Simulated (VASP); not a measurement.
TaS2, 6 atoms in the cell. Symmetry: P6_3/mmc, No. 194, hexagonal system. The conventional cell has a = 3.339 Å, b = 3.339 Å, c = 12.551 Å, α = 90.00°, β = 90.00°, γ = 120.00°. Around Ta (site symmetry -6m2) lie 6 S at 2.47 Å. S (site symmetry 3m) is surrounded by 3 Ta at 2.47 Å. The cell is a database's computed one.

| Quantity | Value |
| --- | --- |
| Program | VASP 6.6.1 |
| Task | relaxation of cell and atoms |
| Functional | RPBE |
| Dispersion | D3 |
| Potentials or basis | VASP PAW PBE potentials, release 64 (Ta_pv, S) |
| Cutoff | 600 eV |
| k mesh | 9 × 9 × 3 |
| Occupations | fermi-dirac, width 0.05 eV |
| Spin | no spin polarisation |
| Further INCAR settings | ALGO = Fast; EDIFF = 1e-07; IBRION = 2; EDIFFG = -0.01; NSW = 60; ISIF = 3 |

Potentials or basis: VASP PAW PBE potentials, release 64 (Ta_pv, S).

Command:

```sh
$ cat potpaw_PBE.64/Ta_pv/POTCAR potpaw_PBE.64/S/POTCAR > POTCAR
$ mpirun -np 1 vasp_std > vasp.out
```

Hardware: 1 thread of AMD EPYC 7R13 Processor (Zen 3), with other jobs on the host.

Task: How long does it take, and how much memory?

Result: It took 19 min on 1 thread of AMD EPYC 7R13 Processor (Zen 3), with other jobs on the host, peak memory 0.31 GiB. Counts: scf iterations 145, k points 24, ion steps 11.
